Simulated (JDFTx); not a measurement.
# VRu (P4/mmm) in JDFTx: reference runs

Reference runs on VRu: the cell as given.

Everything below comes from runs of JDFTx 1.7.0 (patched build). Logs are shortened: lines on timing, memory, paths and dates and some standing lists are left out, and cuts for length are marked. The log counts tension as positive stress, the text compression.

## 1. The structure

The structure is tetragonal, space group P4/mmm (No. 123). The conventional cell has a = 2.944 Å, b = 2.944 Å, c = 3.126 Å, α = 90.00°, β = 90.00°, γ = 90.00°. Ru (site symmetry 4/mmm) has 8 V at 2.60 Å and 4 Ru at 2.94 Å as nearest neighbours. V (site symmetry 4/mmm) is surrounded by 8 Ru at 2.60 Å and 4 V at 2.94 Å.

## 2. Single point, PBE, collinear spin, ferromagnetic start

The input, VRu.in:

```
lattice \
    5.5633537109     0.0000000000     0.0000000000 \
    0.0000000000     5.5633537109     0.0000000000 \
    0.0000000000     0.0000000000     5.9072838656
coords-type Lattice
ion Ru     0.0000000000     0.0000000000     0.0000000000 1
ion V      0.5000000000     0.5000000000     0.5000000000 1

ion-species pseudo/Ru.upf
ion-species pseudo/V.upf
elec-cutoff 42 336
elec-ex-corr gga-PBE
kpoint-folding 9 9 9
elec-smearing Fermi 0.0018374661
elec-n-bands 23
spintype z-spin
initial-magnetic-moments Ru 1 V 2
elec-initial-magnetization 3 no
electronic-SCF nIterations 100 energyDiffThreshold 1e-09
electronic-minimize nIterations 30 energyDiffThreshold 1e-7
converge-empty-states yes
forces-output-coords Cartesian

dump-name run.$VAR
dump End Ecomponents EigStats BandEigs Kpoints Forces Stress
```

Potentials or basis: PseudoDojo-SR-PBE-0.5-standard.

Run with:

```sh
jdftx -c 1 -i VRu.in -o VRu.out
```

Log:

```text
*************** JDFTx 1.7.0 (patched build) ***************

Input parsed successfully to the following command list (including defaults):
[... the input with its defaults ...]

---------- Setting up symmetries ----------

Found 16 point-group symmetries of the bravais lattice
Found 16 space-group symmetries with basis
Applied RMS atom displacement 0 bohrs to make symmetries exact.

---------- Initializing the Grid ----------
R =
[      5.56335            0            0  ]
[            0      5.56335            0  ]
[            0            0      5.90728  ]
unit cell volume = 182.836
G =
[    1.12939          0          0  ]
[          0    1.12939          0  ]
[          0          0    1.06363  ]
Minimum fftbox size, Smin = [  48  48  52  ]
Chosen fftbox size, S = [  48  48  54  ]

---------- Initializing tighter grid for wavefunction operations ----------
R =
[      5.56335            0            0  ]
[            0      5.56335            0  ]
[            0            0      5.90728  ]
unit cell volume = 182.836
G =
[    1.12939          0          0  ]
[          0    1.12939          0  ]
[          0          0    1.06363  ]
Minimum fftbox size, Smin = [  36  36  36  ]
Chosen fftbox size, S = [  36  36  36  ]

---------- Exchange Correlation functional ----------
Initalized PBE GGA exchange.
Initalized PBE GGA correlation.

---------- Setting up pseudopotentials ----------
Width of ionic core gaussian charges (only for fluid interactions / plotting) set to 0

Reading pseudopotential file 'pseudo/Ru.upf':
  'Ru' pseudopotential, 'PBE' functional
  Generated using ONCVPSP code by D. R. Hamann
  16 valence electrons, 4 orbitals, 6 projectors, 1001 radial grid points, with lMax = 2
    4S    l: 0   occupation:  2.0   eigenvalue: -2.806593
    4P    l: 1   occupation:  6.0   eigenvalue: -1.705763
    4D    l: 2   occupation:  7.0   eigenvalue: -0.191184
    5S    l: 0   occupation:  1.0   eigenvalue: -0.155807
  Core radius for overlap checks: 1.34 bohrs.

Reading pseudopotential file 'pseudo/V.upf':
  'V' pseudopotential, 'PBE' functional
  Generated using ONCVPSP code by D. R. Hamann
  13 valence electrons, 4 orbitals, 6 projectors, 1001 radial grid points, with lMax = 2
[... 28 lines left out ...]
Ru (M=1) pseudo-atom minority spin occupations:   s ( 1 0 )  p ( 3 )  d ( 3.5 )
V (M=2) pseudo-atom majority spin occupations:   s ( 1 0 )  p ( 3 )  d ( 3.5 )
V (M=2) pseudo-atom minority spin occupations:   s ( 1 0 )  p ( 3 )  d ( 1.5 )
	FillingsUpdate:  mu: +2.121183083  nElectrons: 29.000000  magneticMoment: [ Abs: 0.31928  Tot: +0.31927 ]
LCAOMinimize: Iter:   0  F: -152.0406423071756876  |grad|_K:  1.388e-02  alpha:  1.000e+00
	FillingsUpdate:  mu: +0.833064540  nElectrons: 29.000000  magneticMoment: [ Abs: 0.56816  Tot: +0.56816 ]
LCAOMinimize: Iter:   1  F: -165.2771376279405047  |grad|_K:  1.208e-02  alpha:  2.489e-01  linmin:  1.367e-01  cgtest: -3.237e-01
LCAOMinimize: 	Bad step direction: g.d > 0.
[... 43 lines of inner loops ...]
LCAOMinimize: Iter:  16  F: -166.6894420491049402  |grad|_K:  3.340e-06  alpha:  7.730e-01  linmin: -9.433e-04  cgtest:  1.703e-02
	FillingsUpdate:  mu: +0.791660999  nElectrons: 29.000000  magneticMoment: [ Abs: 0.76843  Tot: +0.70018 ]
LCAOMinimize: Iter:  17  F: -166.6894421065858580  |grad|_K:  2.160e-06  alpha:  1.296e-01  linmin:  2.696e-04  cgtest: -8.647e-03
LCAOMinimize: Converged (|Delta F|<1.000000e-06 for 2 iters).

-------- Electronic minimization -----------
Will mix electronic density at each iteration.
	FillingsUpdate:  mu: +0.791660999  nElectrons: 29.000000  magneticMoment: [ Abs: 0.76843  Tot: +0.70018 ]
	FillingsUpdate:  mu: +0.785697210  nElectrons: 29.000000  magneticMoment: [ Abs: 0.76843  Tot: +0.70018 ]
SCF: Cycle:  0   F: -166.740956478874892   dF: -5.151e-02   |Residual|: 1.240e-01   |deigs|: 1.238e-01
	FillingsUpdate:  mu: +0.766761192  nElectrons: 29.000000  magneticMoment: [ Abs: 0.69040  Tot: +0.58543 ]
SCF: Cycle:  1   F: -166.751885825742875   dF: -1.093e-02   |Residual|: 4.394e-02   |deigs|: 2.405e-02
	FillingsUpdate:  mu: +0.759539672  nElectrons: 29.000000  magneticMoment: [ Abs: 0.67209  Tot: +0.58898 ]
SCF: Cycle:  2   F: -166.719911987209400   dF: +3.197e-02   |Residual|: 1.074e-01   |deigs|: 1.028e-02
	FillingsUpdate:  mu: +0.763250237  nElectrons: 29.000000  magneticMoment: [ Abs: 0.67078  Tot: +0.58545 ]
SCF: Cycle:  3   F: -166.755963733483043   dF: -3.605e-02   |Residual|: 1.047e-02   |deigs|: 7.256e-03
	FillingsUpdate:  mu: +0.763080385  nElectrons: 29.000000  magneticMoment: [ Abs: 0.68062  Tot: +0.60486 ]
SCF: Cycle:  4   F: -166.755991131901482   dF: -2.740e-05   |Residual|: 2.696e-03   |deigs|: 4.177e-04
	FillingsUpdate:  mu: +0.762824728  nElectrons: 29.000000  magneticMoment: [ Abs: 0.68970  Tot: +0.60972 ]
SCF: Cycle:  5   F: -166.755994288706120   dF: -3.157e-06   |Residual|: 1.389e-03   |deigs|: 2.378e-04
	FillingsUpdate:  mu: +0.762768140  nElectrons: 29.000000  magneticMoment: [ Abs: 0.69576  Tot: +0.61278 ]
SCF: Cycle:  6   F: -166.755995287315784   dF: -9.986e-07   |Residual|: 9.609e-04   |deigs|: 7.122e-05
	FillingsUpdate:  mu: +0.762730808  nElectrons: 29.000000  magneticMoment: [ Abs: 0.70586  Tot: +0.61830 ]
SCF: Cycle:  7   F: -166.755996027175343   dF: -7.399e-07   |Residual|: 4.288e-04   |deigs|: 8.805e-05
	FillingsUpdate:  mu: +0.762732881  nElectrons: 29.000000  magneticMoment: [ Abs: 0.71001  Tot: +0.62085 ]
SCF: Cycle:  8   F: -166.755996139924832   dF: -1.127e-07   |Residual|: 2.048e-04   |deigs|: 4.328e-05
	FillingsUpdate:  mu: +0.762729409  nElectrons: 29.000000  magneticMoment: [ Abs: 0.71280  Tot: +0.62244 ]
SCF: Cycle:  9   F: -166.755996171182858   dF: -3.126e-08   |Residual|: 6.638e-05   |deigs|: 2.544e-05
	FillingsUpdate:  mu: +0.762727939  nElectrons: 29.000000  magneticMoment: [ Abs: 0.71394  Tot: +0.62310 ]
SCF: Cycle: 10   F: -166.755996174569333   dF: -3.386e-09   |Residual|: 1.371e-05   |deigs|: 1.108e-05
	FillingsUpdate:  mu: +0.762726655  nElectrons: 29.000000  magneticMoment: [ Abs: 0.71410  Tot: +0.62317 ]
SCF: Cycle: 11   F: -166.755996175230337   dF: -6.610e-10   |Residual|: 5.360e-06   |deigs|: 6.747e-06
	FillingsUpdate:  mu: +0.762726324  nElectrons: 29.000000  magneticMoment: [ Abs: 0.71410  Tot: +0.62317 ]
SCF: Cycle: 12   F: -166.755996175332797   dF: -1.025e-10   |Residual|: 2.781e-06   |deigs|: 5.832e-06
SCF: Converged (|Delta E|<1.000000e-09 for 2 iters).

Setting wave functions to eigenvectors of Hamiltonian
Converging empty states (this may take a while): |deigs|: 7.734e-05

# Stress tensor in Cartesian coordinates [Eh/a0^3]:
[ -0.000124292            0            0  ]
[            0 -0.000124292            0  ]
[            0            0  5.85985e-05  ]

# Ionic positions in lattice coordinates:
ion Ru   0.000000000000000   0.000000000000000   0.000000000000000 1
ion V   0.500000000000000   0.500000000000000   0.500000000000000 1

# Forces in Cartesian coordinates:
force Ru  -0.000000000000000   0.000000000000000   0.000000000000000 1
force V   0.000000000000000   0.000000000000000   0.000000000000000 1

# Energy components:
   Eewald =     -135.6089973721977913
       EH =       28.8028052955018872
     Eloc =     -111.0014043795233789
      Enl =        8.4769746645665567
      Exc =      -28.5201362157448628
 Exc_core =        8.1504249686549350
       KE =       62.9452383073571156
-------------------------------------
     Etot =     -166.7550947313855545
       TS =        0.0009014439472291
-------------------------------------
        F =     -166.7559961753327968

IonicMinimize: Iter:   0  F: -166.755996175332797  |grad|_K:  0.000e+00
IonicMinimize: Converged (|grad|_K<1.000000e-04).

#--- Lowdin population analysis ---
# oxidation-state Ru -0.142
# magnetic-moments Ru -0.050
# oxidation-state V +0.384
# magnetic-moments V +0.668

Dumping 'run.eigStats' ...
	eMin: -1.925140 at state 75 ( [ +0.000000 +0.000000 +0.000000 ] spin -1 )
	HOMO: +0.762531 at state 60 ( [ +0.333333 +0.333333 +0.000000 ] spin 1 )
	mu  : +0.762726
	LUMO: +0.762846 at state 36 ( [ +0.111111 +0.333333 +0.111111 ] spin 1 )
	eMax: +1.403070 at state 76 ( [ +0.000000 +0.000000 +0.111111 ] spin -1 )
	HOMO-LUMO gap: +0.000314
	Optical gap  : +0.003093 at state 56 ( [ +0.222222 +0.444444 +0.111111 ] spin 1 )
Done!
```

It took 6.3 min on 1 thread of Arm Neoverse V2, shared host; peak memory 0.37 GiB.

What came out:

```yaml
Free_energy: -4537.6618 eV
Pressure: 1.9 GPa
Band_gap_on_the_k_mesh: none (metal or under the smearing width)
Net_moment: 0.62 μB per cell
Absolute_moment: 0.71 μB per cell
Site_moments: Ru -0.05; V +0.67 μB
```
